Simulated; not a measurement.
# InGaAs2: ab initio molecular dynamics

The task, for InGaAs2: follow short trajectories in a supercell.

Computed with an electronic-structure code (DFT PBE, scalar-relativistic, plane waves, PAW, unless a step's input says otherwise).

**1. The system as given**

It takes space group P-4m2 (No. 115, tetragonal). The conventional cell has a = 4.225 Å, b = 4.225 Å, c = 5.962 Å, α = 90.00°, β = 90.00°, γ = 90.00°. Around In (site symmetry -4m2) lie 4 As at 2.65 Å. Ga (site symmetry -4m2) is surrounded by 4 As at 2.52 Å. Around As (site symmetry 2mm) lie 2 Ga at 2.52 Å and 2 In at 2.65 Å.

Coordinates:

```
CELL_PARAMETERS angstrom
4.22500 -4.22500 -5.96215
4.22500 4.22500 5.96215
-4.22500 -4.22500 5.96215
ATOMIC_POSITIONS crystal
In 0.50000 0.25000 0.75000
In 0.00000 0.25000 0.25000
In 0.00000 0.75000 0.75000
In 0.50000 0.75000 0.25000
Ga 0.50000 0.25000 0.25000
Ga 0.00000 0.25000 0.75000
Ga 0.00000 0.75000 0.25000
Ga 0.50000 0.75000 0.75000
As 0.75000 0.63424 0.88424
As 0.25000 0.63424 0.38424
As 0.25000 0.13424 0.88424
As 0.75000 0.13424 0.38424
As 0.25000 0.11576 0.36576
As 0.75000 0.11576 0.86576
As 0.75000 0.61576 0.36576
As 0.25000 0.61576 0.86576
```

It goes back to an entry of the Materials Project, which need not be the stable form.

The cell is taken as given, not relaxed at this level.

**2. Reference: the perfect supercell**

input.yaml reads:

```yaml
crystal:
  lattice:
    - [4.2250012014, -4.2250012014, -5.962148]
    - [4.2250012014, 4.2250012014, 5.962148]
    - [-4.2250012014, -4.2250012014, 5.962148]
  atoms:
    - { symbol: In, position: [0.5, 0.25, 0.75] }
    - { symbol: In, position: [0.0, 0.25, 0.25] }
    - { symbol: In, position: [0.0, 0.75, 0.75] }
    - { symbol: In, position: [0.5, 0.75, 0.25] }
    - { symbol: Ga, position: [0.5, 0.25, 0.25] }
    - { symbol: Ga, position: [0.0, 0.25, 0.75] }
    - { symbol: Ga, position: [0.0, 0.75, 0.25] }
    - { symbol: Ga, position: [0.5, 0.75, 0.75] }
    - { symbol: As, position: [0.75, 0.6342375, 0.8842375] }
    - { symbol: As, position: [0.25, 0.6342375, 0.3842375] }
    - { symbol: As, position: [0.25, 0.1342375, 0.8842375] }
    - { symbol: As, position: [0.75, 0.1342375, 0.3842375] }
    - { symbol: As, position: [0.25, 0.1157625, 0.3657625] }
    - { symbol: As, position: [0.75, 0.1157625, 0.8657625] }
    - { symbol: As, position: [0.75, 0.6157625, 0.3657625] }
    - { symbol: As, position: [0.25, 0.6157625, 0.8657625] }
  symmetry: { detect: false }
basis:
  ecutwfc: 420
kpoints:
  mp_grid: { grid: [2, 2, 2], shift: [0.5, 0.5, 0.5] }
hamiltonian:
  xc: pbe
scf:
  occupations: { method: gaussian, width: 0.1 }
output:
  forces: true
  stress: true
  eigenvalues: true
```

The run is started by

```bash
$ dft run input.yaml --threads 4 --pin off --max-ram 5120MiB --backend cpu --events-out ev --progress --plain --runs-dir out
```

Output (excerpt; [...] marks lines left out):

```text
Warning: RAYON_NUM_THREADS=4 ignored (pool sized by the plan → 4); use --threads N
[...]
Pseudopotentials: kind: paw
Pseudopotential: In, paw, valence charge 13, recommended cutoff 420 eV (normal), In.paw
Pseudopotential: Ga, paw, valence charge 13, recommended cutoff 420 eV (normal), Ga.paw
Pseudopotential: As, paw, valence charge 15, recommended cutoff 420 eV (normal), As.paw
Functional definition: PBE
[...]
Crystal: 16 atoms, lattice volume = 425.713 Å³
Basis set: ecut = 420 eV, 8363 PW (Γ), exchange–correlation on 120×120×120 points (8 copies of the dense FFT grid, shifted against one another)
Bands: 135, of which v1, the nominal top of the filled ones, is band 112 counted from 1 (111 counted from 0)
Symmetry: 1 space group operations
k-points: 4 of 8 (time reversal used)
[...]
SCF iter   1: F=—  HF=-76377.369434 eV  |F-HF|=—  |Δ(HF+E_count)|=         —  Δρ=2.94e-3  dr2=6.82e-2  ethr=1.77e-3  ⟨swp⟩=6.0  Hψ=1920  notcnv=0
[...]
SCF iter   8: F=-76377.344814 eV  HF=-76377.344814 eV  |F-HF|=3.31e-8  |Δ(HF+E_count)|=   1.44e-6  Δρ=4.09e-6  dr2=6.66e-8  ethr=4.46e-11  ⟨swp⟩=7.8  Hψ=2290  notcnv=0
[...]
SCF converged after 8 iterations
Free energy (F): -76377.344814 eV
[...]
E sigma→0 (E₀):  -76377.344814 eV
Fermi energy:    7.863768 eV
[...]
--- Forces (eV/Å), atoms counted from 1 ---
  atom   1  In    -0.00000020     0.00000004     0.00000002
  atom   2  In     0.00000000    -0.00000007     0.00000022
  atom   3  In     0.00000009     0.00000020    -0.00000015
  atom   4  In     0.00000031    -0.00000001     0.00000004
  atom   5  Ga     0.00000002     0.00000003    -0.00000009
  atom   6  Ga     0.00000008     0.00000007    -0.00000026
  atom   7  Ga    -0.00000010     0.00000002     0.00000026
  atom   8  Ga    -0.00000020     0.00000013     0.00000032
[...]
--- Stress (GPa, compression-positive) ---
        0.168688      -0.000000       0.000000
       -0.000000       0.168688       0.000000
        0.000000       0.000000      -0.932935
  P = ⅓ Tr σ = -0.1985 GPa (-1.985 kbar)
--- Band table (eV) ---
[...]
```

Run time: 2.9 s. Hardware: 4 threads of AMD EPYC 9R45 (Zen 5), shared host; peak memory 1.4 GiB.

**3. The perfect supercell under the smearing of the next run**

Changes to input.yaml since step 2:

```diff
@@ -22,3 +22,2 @@
     - { symbol: As, position: [0.25, 0.6157625, 0.8657625] }
-  symmetry: { detect: false }
 basis:
@@ -30,3 +29,3 @@
 scf:
-  occupations: { method: gaussian, width: 0.1 }
+  occupations: { method: fermi_dirac, width: 0.05 }
 output:
```

The run is started by

```bash
$ dft run input.yaml --threads 4 --pin off --max-ram 5120MiB --backend cpu --events-out ev --progress --plain --runs-dir out
```

Output (excerpt; [...] marks lines left out):

```text
[...]
SCF converged after 8 iterations
Free energy (F): -76377.344814 eV
[...]
E sigma→0 (E₀):  -76377.344814 eV
Entropy (-TS):   -0.000000 eV (-0.000 meV/atom)
Fermi energy:    7.851965 eV
[...]
--- Forces (eV/Å), atoms counted from 1 ---
  atom   1  In     0.00000000     0.00000000    -0.00000000
  atom   2  In     0.00000000    -0.00000000     0.00000000
  atom   3  In     0.00000000     0.00000000     0.00000000
  atom   4  In     0.00000000    -0.00000000    -0.00000000
  atom   5  Ga     0.00000000     0.00000000    -0.00000000
  atom   6  Ga    -0.00000000     0.00000000    -0.00000000
  atom   7  Ga    -0.00000000    -0.00000000    -0.00000000
  atom   8  Ga     0.00000000     0.00000000     0.00000000
[...]
--- Stress (GPa, compression-positive) ---
        0.168705       0.000000       0.000000
       -0.000000       0.168705       0.000000
       -0.000000      -0.000000      -0.932917
  P = ⅓ Tr σ = -0.1985 GPa (-1.985 kbar)
--- Band table (eV) ---
[...]
```

Run time: 2.3 s. Hardware: 4 threads of AMD EPYC 9R45 (Zen 5), shared host; peak memory 1.2 GiB.

**4. Molecular dynamics, 450 K**

40 steps of 1.5 fs with no thermostat (constant energy), velocities drawn for 450 K, at 1.01 times the reference volume.

Changes to input.yaml since step 3:

```diff
@@ -2,5 +2,5 @@
   lattice:
-    - [4.2250012014, -4.2250012014, -5.962148]
-    - [4.2250012014, 4.2250012014, 5.962148]
-    - [-4.2250012014, -4.2250012014, 5.962148]
+    - [4.2390378534, -4.2390378534, -5.9819559462]
+    - [4.2390378534, 4.2390378534, 5.9819559462]
+    - [-4.2390378534, -4.2390378534, 5.9819559462]
   atoms:
@@ -30,2 +30,4 @@
   occupations: { method: fermi_dirac, width: 0.05 }
+  lower_state_search: "off"
+  convergence: { dr2_threshold: 1.0e-07 }
 output:
@@ -33,2 +35,8 @@
   stress: true
-  eigenvalues: true
+md:
+  timestep: 1.5
+  n_steps: 40
+  ensemble: nve
+  temperature: 450.0
+  initial_velocities: maxwell_boltzmann
+  seed: 18944
```

The run is started by

```bash
$ dft run input.yaml --threads 4 --pin off --max-ram 5120MiB --backend cpu --events-out ev --progress --plain --runs-dir out
```

Output (excerpt; [...] marks lines left out):

```text
Warning: md: disabling space-group detection — thermal motion breaks the input geometry's symmetry, so no spatial operation reduces the k-mesh or symmetrises the density; time reversal is kept, so that k and −k are solved as one point where they differ and the mesh holds both, and exact [...]
Warning: output.stress: scf.convergence.dr2_threshold = 1e-7 eV (the SCF's general default) is looser than the 1.6e-9 eV advised for a printed stress (1e-10 eV for each atom of the cell: 16). What an SCF threshold leaves in a stress goes as its square root, and in the free energy as the [...]
Warning: RAYON_NUM_THREADS=4 ignored (pool sized by the plan → 4); use --threads N
[...]
[... 5 set-up lines as earlier in the session ...]
[...]
Crystal: 16 atoms, lattice volume = 429.970 Å³
Basis set: ecut = 420 eV, 8391 PW (Γ), exchange–correlation on 120×120×120 points (8 copies of the dense FFT grid, shifted against one another)
Bands: 135, of which v1, the nominal top of the filled ones, is band 112 counted from 1 (111 counted from 0)
[... 1 set-up line as earlier in the session ...]
k-points: 4 of 8 (time reversal used)
[...]
SCF iter   1: F=—  HF=-76377.357264 eV  |F-HF|=—  |Δ(HF+E_count)|=         —  Δρ=2.93e-3  dr2=6.91e-2  ethr=1.77e-3  ⟨swp⟩=6.0  Hψ=1935  notcnv=0
[...]
md step     0: t =     0.00 fs  T =   450.0 K  F+E_penalty+E_count = -76377.33250354 eV  E_kin = 0.872505 eV  conserved = -76376.45999855 eV  P_inst = -0.4859 GPa  (8 SCF iters)
[...]
md step     1: t =     1.50 fs  T =   448.7 K  F+E_penalty+E_count = -76377.32990136 eV  E_kin = 0.869903 eV  conserved = -76376.45999801 eV  P_inst = -0.4821 GPa  (6 SCF iters)
[...]
SCF iter   5: F=—  HF=-76377.322834 eV  |F-HF|=—  |Δ(HF+E_count)|=   4.67e-7  Δρ=4.99e-6  dr2=1.04e-7  ethr=3.31e-10  ⟨swp⟩=2.0  Hψ=968  notcnv=0
```

**5. The output, continued: dynamics (nve) at 450 K, volume x 1.01**

The log, continued (excerpt; [...] marks lines left out):

```text
SCF iter   6: F=-76377.322834 eV  HF=-76377.322834 eV  |F-HF|=1.40e-8  |Δ(HF+E_count)|=   4.76e-8  Δρ=1.76e-6  dr2=1.85e-8  ethr=4.46e-11  ⟨swp⟩=4.0  Hψ=1703  notcnv=0
[...]
md step     2: t =     3.00 fs  T =   445.0 K  F+E_penalty+E_count = -76377.32283379 eV  E_kin = 0.862840 eV  conserved = -76376.45999360 eV  P_inst = -0.4761 GPa  (6 SCF iters)
[...]
md step    11: t =    16.50 fs  T =   325.0 K  F+E_penalty+E_count = -76377.08987500 eV  E_kin = 0.630074 eV  conserved = -76376.45980077 eV  P_inst = -0.3440 GPa  (3 SCF iters)
[...]
md step    20: t =    30.00 fs  T =   158.5 K  F+E_penalty+E_count = -76376.76689096 eV  E_kin = 0.307380 eV  conserved = -76376.45951084 eV  P_inst = -0.1927 GPa  (5 SCF iters)
[...]
E sigma→0 (E₀):  -76376.946661 eV
Entropy (-TS):   -0.000001 eV (-0.000 meV/atom)
Fermi energy:    7.715185 eV
[...]
--- Forces (eV/Å), atoms counted from 1 ---
  atom   1  In    -0.15931158     0.56001648    -0.01732835
  atom   2  In     0.21252805    -0.18863182     0.80849193
  atom   3  In     0.23997843    -0.46097370     0.57414858
  atom   4  In     0.08938515    -0.11276542     0.90629962
  atom   5  Ga    -0.01526511     0.29112601    -0.60923914
  atom   6  Ga    -0.29996280    -0.37092451    -0.17807440
  atom   7  Ga     0.10883133     0.44343645     0.00281964
  atom   8  Ga    -0.42412518    -0.24949727     0.22644906
[...]
--- Stress (GPa, compression-positive) ---
       -0.841650      -0.031565       0.063816
       -0.031565       0.573741      -0.007760
        0.063816      -0.007760      -1.473572
  P = ⅓ Tr σ = -0.5805 GPa (-5.805 kbar)
--- MD trajectory: 40 steps, t = 0.0 → 60.0 fs ---
  final state: T = 251.1 K   F+E_penalty+E_count = -76376.94666149 eV   E_kin = 0.486899 eV
  conserved energy: peak-to-peak 5.484e-4 eV (3.427e-5 eV/atom) over 60.0 fs
```

Wall time 65 s (4 threads of AMD EPYC 9R45 (Zen 5), shared host); peak memory 1.5 GiB.

**6. Along the run**

Every 2 steps (energy changes from step 0; pressure with its kinetic part):

```
time (fs)  T (K)  potential (meV/atom)  conserved (meV/atom)  pressure (GPa)
      0.0    450                   0.0                  0.00            -0.5
      3.0    445                   0.6                  0.00            -0.5
      6.0    431                   2.3                  0.00            -0.5
      9.0    409                   5.0                  0.00            -0.4
     12.0    379                   8.6                  0.01            -0.4
     15.0    344                  12.9                  0.01            -0.4
     18.0    305                  17.6                  0.01            -0.3
     21.0    265                  22.4                  0.02            -0.3
     24.0    226                  27.2                  0.02            -0.2
     27.0    190                  31.6                  0.03            -0.2
     30.0    158                  35.4                  0.03            -0.2
     33.0    134                  38.3                  0.03            -0.2
     36.0    119                  40.2                  0.03            -0.2
     39.0    112                  41.0                  0.03            -0.2
     42.0    114                  40.8                  0.03            -0.2
     45.0    124                  39.6                  0.03            -0.2
     48.0    141                  37.5                  0.03            -0.3
     51.0    164                  34.6                  0.02            -0.3
     54.0    192                  31.3                  0.02            -0.3
     57.0    221                  27.7                  0.02            -0.4
     60.0    251                  24.1                  0.01            -0.5
```

Frames as positions (Å) and forces (eV/Å):

```xyz
16
Lattice="4.239 -4.239 -5.982 4.239 4.239 5.982 -4.239 -4.239 5.982" Properties=species:S:1:pos:R:3:forces:R:3 pbc="T T T" time_fs=40.5 T_K=112
In    0.039   -4.261    3.035   -0.099    0.593   -0.107
In   -0.064   -0.023    2.905    0.246   -0.716    1.234
In    0.053    0.001    8.872    0.278   -0.934    0.724
In    4.179    0.072    2.935    0.059   -0.370    1.154
Ga    2.146   -2.137    0.119    0.160    0.350   -0.605
Ga   -2.130   -2.034    6.003   -0.473   -0.528   -0.147
Ga    2.078    2.049    5.957    0.084    0.902    0.296
Ga    2.216   -2.115    5.930   -0.404   -0.548    0.473
As    2.217   -4.259    4.534   -0.224   -0.065    0.398
As    2.056   -0.002    4.716    0.084   -0.314   -1.346
As   -2.093   -4.235    4.590   -0.173    0.074    0.433
As    2.134   -4.185   -1.360   -0.445   -0.059   -0.172
As   -0.018   -2.073    1.317   -0.082   -0.849    0.388
As   -0.062   -6.415    1.546    0.491    1.057   -1.387
As    4.266   -2.139    1.503   -0.043    0.733   -0.886
As   -0.040   -2.172    7.328    0.540    0.674   -0.450
16
Lattice="4.239 -4.239 -5.982 4.239 4.239 5.982 -4.239 -4.239 5.982" Properties=species:S:1:pos:R:3:forces:R:3 pbc="T T T" time_fs=60.0 T_K=251
In    0.054   -4.246    3.052   -0.159    0.560   -0.017
In   -0.083   -0.063    2.916    0.213   -0.189    0.808
In    0.090   -0.037    8.854    0.240   -0.461    0.574
In    4.153    0.092    2.957    0.089   -0.113    0.906
Ga    2.171   -2.121    0.134   -0.015    0.291   -0.609
Ga   -2.168   -2.029    6.003   -0.300   -0.371   -0.178
Ga    2.063    2.077    5.966    0.109    0.443    0.003
Ga    2.233   -2.151    5.939   -0.424   -0.249    0.226
As    2.250   -4.273    4.530   -0.244   -0.024    0.310
As    2.032   -0.023    4.686    0.106   -0.093   -0.900
As   -2.092   -4.228    4.615   -0.093    0.065    0.281
As    2.111   -4.163   -1.359   -0.394   -0.121   -0.138
As   -0.032   -2.107    1.309    0.072   -0.650    0.390
As   -0.060   -6.374    1.532    0.482    0.323   -0.880
As    4.277   -2.102    1.501   -0.057    0.313   -0.537
As   -0.023   -2.154    7.279    0.375    0.275   -0.239
```

Pair distribution functions g(r) over the second half, up to half the cell's height:

```
r (Å)  As-Ga  As-In
 2.25    0.0    0.0
 2.35    0.7    0.0
 2.45    6.5    0.9
 2.55   13.2    5.5
 2.65    6.1   12.4
 2.75    0.0    5.7
 2.85    0.0    0.0
```

**7. What came out**

| quantity | value |
| --- | --- |
| mean temperature, second half (450 K run) | 155 K, spread 42 K |
| mean pressure, second half (450 K run) | -0.3 GPa |
| mean potential energy above the perfect cell (450 K run) | 37 meV/atom |
| mean square move, first to last frame (450 K run) | As 0.01, Ga 0.01, In 0.02 Å² |
| largest change of the conserved energy (450 K run) | 0.03 meV/atom |

Over the second half of the 450 K run the temperature averages 155 K, with a standard deviation of 42 K; without a thermostat part of the starting kinetic energy has gone into potential energy. The conserved energy moves by 0.03 meV/atom, 0.1 % of the kinetic energy at the starting temperature, which is small. Among the stored frames no atom gets farther than 0.2 Å from its first place (drift of the whole removed), against a shortest distance of 2.53 Å, so within this short run the atoms stay near their sites. Runs this short are not equilibrated, so the means are rough.
